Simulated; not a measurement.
Starting structure, 1 COS a cell, inverted, over a top S site (ZnS, P6_3mc (No. 186), (1 0 0) face):

```xyz
19
Lattice="7.5879 0.0000 0.0000 0.0000 6.2355 0.0000 0.0000 0.0000 25.2298" Properties=species:S:1:pos:R:3 pbc="T T T"
Zn    3.7939    6.2005    8.0000
Zn    0.0000    6.2005    8.0000
S     3.7939    3.8698    8.0000
S     0.0000    3.8698    8.0000
Zn    5.6909    3.0827    9.0952
Zn    1.8970    3.0827    9.0952
S     5.6909    0.7521    9.0952
S     1.8970    0.7521    9.0952
Zn    5.6909    6.1703   11.3829
Zn    1.8970    6.1703   11.3829
S     5.6909    3.8158   11.3624
S     1.8970    3.8158   11.3624
Zn    0.0000    2.7074   11.9237
Zn    3.7939    2.7074   11.9237
S     0.0000    0.5785   12.5167
S     3.7939    0.5785   12.5167
O     0.0000    0.5785   14.7867
C     0.0000    0.5785   16.0242
S     0.0000    0.5785   17.6356
```

Level of theory: DFT PBE+D3(BJ), scalar-relativistic, plane waves, PAW. Plane waves to 420 eV, a k mesh through Γ of 2×3×1 on the computed 19-atom cell and Gaussian smearing (0.05 eV); no spin polarisation. The cell repeats along c with a dipole correction in the vacuum.

Atoms 1, 2, 3, 4, 5, 6, 7, 8 (counted from 1) are held. The cell is fixed. Force threshold 0.04 eV/Å.

```
step E − E_final (eV) largest force (eV/Å)
   1             1.165                 7.493
   2             0.377                 2.556
   3             0.165                 0.788
   4             0.088                 0.436
   5             0.046                 0.249
   6             0.017                 0.109
   7             0.005                 0.024
   8             0.005                 0.024
   9             0.001                 0.112
  10             0.000                 0.031
  11             0.000                 0.032
```

Q: What is the final structure?

A:
```yaml
crystal:
  lattice:
    - [7.58789, 0.00000, 0.00000]
    - [0.00000, 6.23549, 0.00000]
    - [0.00000, 0.00000, 25.22977]
  atoms:
    - { symbol: Zn, position: [0.50000, 0.99439, 0.31709] }
    - { symbol: Zn, position: [0.00000, 0.99439, 0.31709] }
    - { symbol: S, position: [0.50000, 0.62061, 0.31709] }
    - { symbol: S, position: [0.00000, 0.62061, 0.31709] }
    - { symbol: Zn, position: [0.75000, 0.49439, 0.36050] }
    - { symbol: Zn, position: [0.25000, 0.49439, 0.36050] }
    - { symbol: S, position: [0.75000, 0.12061, 0.36050] }
    - { symbol: S, position: [0.25000, 0.12061, 0.36050] }
    - { symbol: Zn, position: [0.75013, 0.98925, 0.45122] }
    - { symbol: Zn, position: [0.24987, 0.98925, 0.45122] }
    - { symbol: S, position: [0.74998, 0.61208, 0.45039] }
    - { symbol: S, position: [0.25002, 0.61208, 0.45039] }
    - { symbol: Zn, position: [0.00000, 0.43390, 0.47262] }
    - { symbol: Zn, position: [0.50000, 0.43397, 0.47245] }
    - { symbol: S, position: [0.00000, 0.09275, 0.49605] }
    - { symbol: S, position: [0.50000, 0.09263, 0.49611] }
    - { symbol: O, position: [0.00000, 0.07591, 0.63762] }
    - { symbol: C, position: [0.00000, 0.07672, 0.68386] }
    - { symbol: S, position: [0.00000, 0.07794, 0.74603] }
```

The end is the local minimum or symmetric point that this start leads to. The slab is only 4.4 Å thick, so the energy isn't converged with thickness.

Wall-clock times: PBE+D3(BJ) cell relaxation (4 atoms), 30 s; PBE+D3(BJ) relaxation (2 runs, 16 to 19 atoms), 79 s to 3.8 min each. They ran on 4 threads of Arm Neoverse V1 or Intel Xeon at 2.7 GHz. Launch command: `dft run input.yaml --threads 4 --pin off --max-ram 10240MiB --backend cpu --events-out ev --progress --plain --runs-dir out`. The times give a sense of scale, and aren't a controlled comparison. The hosts were shared, and the program was a development build.
